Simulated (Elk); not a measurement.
Where the states of Be lie

```cif
data_structure
_symmetry_space_group_name_H-M 'P6_3/mmc'
_symmetry_Int_Tables_number 194
_cell_length_a 2.2648
_cell_length_b 2.2648
_cell_length_c 3.5741
_cell_angle_alpha 90.000
_cell_angle_beta 90.000
_cell_angle_gamma 120.000
_cell_volume 15.88
loop_
_atom_site_label
_atom_site_type_symbol
_atom_site_symmetry_multiplicity
_atom_site_Wyckoff_symbol
_atom_site_fract_x
_atom_site_fract_y
_atom_site_fract_z
_atom_site_occupancy
Be1 Be 2 d 0.33333 0.66667 0.75000 1
```

The runs use the primitive cell with vectors (2.265, 0.000, 0.000), (-1.132, 1.961, 0.000), (0.000, 0.000, 3.574) Å, to which the k mesh refers.

Structure from Materials Project entry mp-87 (possibly hypothetical), not relaxed further.

Theory: Elk 11.2.3 with local patches, DFT, PBE, all-electron APW+lo, Dirac cores, scalar-relativistic bands.

Settings: a Γ-centred 17×17×9 k mesh, Fermi–Dirac smearing of 0.0272 eV, R·Kmax = 8 on the mean sphere radius, lmax = 10, no spin polarisation; no run of a second program bears this one out, and levels, gaps and moments can depend on Elk's basis and start.

Q: Which of the resolved shells contributes most within 0.3 eV of the Fermi level?

A: Be p, with 41 % of all states there; Be d follows with 4 %.

Q: Tabulate the density of states.

A: States per eV and cell, averaged over 0.4 eV, from -5.9 to 3.9 eV, with energies (bin centres) from the Fermi level; empty bins are left out. The partial columns, the largest 3 alone, are parts inside the muffin-tin spheres by angular momentum, or the part between the spheres (interstitial), summed over atoms of an element.
```tsv
E (eV)	total	interstitial	Be p	Be s
-5.8	0.43	0.24	0.11	0.07
-5.4	0.47	0.26	0.14	0.07
-5.0	0.52	0.29	0.16	0.06
-4.7	0.54	0.30	0.18	0.06
-4.3	0.53	0.29	0.19	0.05
-3.9	0.51	0.28	0.18	0.04
-3.5	0.50	0.27	0.19	0.03
-3.1	0.52	0.28	0.20	0.03
-2.7	0.57	0.30	0.22	0.04
-2.3	0.52	0.28	0.20	0.03
-2.0	0.45	0.24	0.18	0.02
-1.6	0.42	0.22	0.17	0.02
-1.2	0.34	0.17	0.13	0.02
-0.8	0.21	0.11	0.09	0.01
-0.4	0.15	0.08	0.06	0.01
0.0	0.13	0.07	0.05	0.00
0.4	0.10	0.05	0.04	0.00
0.7	0.11	0.06	0.04	0.00
1.1	0.22	0.11	0.08	0.01
1.5	0.52	0.27	0.16	0.06
1.9	0.91	0.47	0.25	0.13
2.3	0.82	0.42	0.24	0.11
2.7	0.59	0.30	0.18	0.07
3.1	0.51	0.26	0.16	0.06
3.4	0.48	0.24	0.15	0.05
3.8	0.47	0.24	0.15	0.05
```

Time and hardware: the Elk run behind this (2 atoms in its input) took 42 s of wall time on one thread of Intel Xeon at 2.6 GHz (Ice Lake). Command: `OMP_NUM_THREADS=1 elk`. The host was shared, so the time is rough.
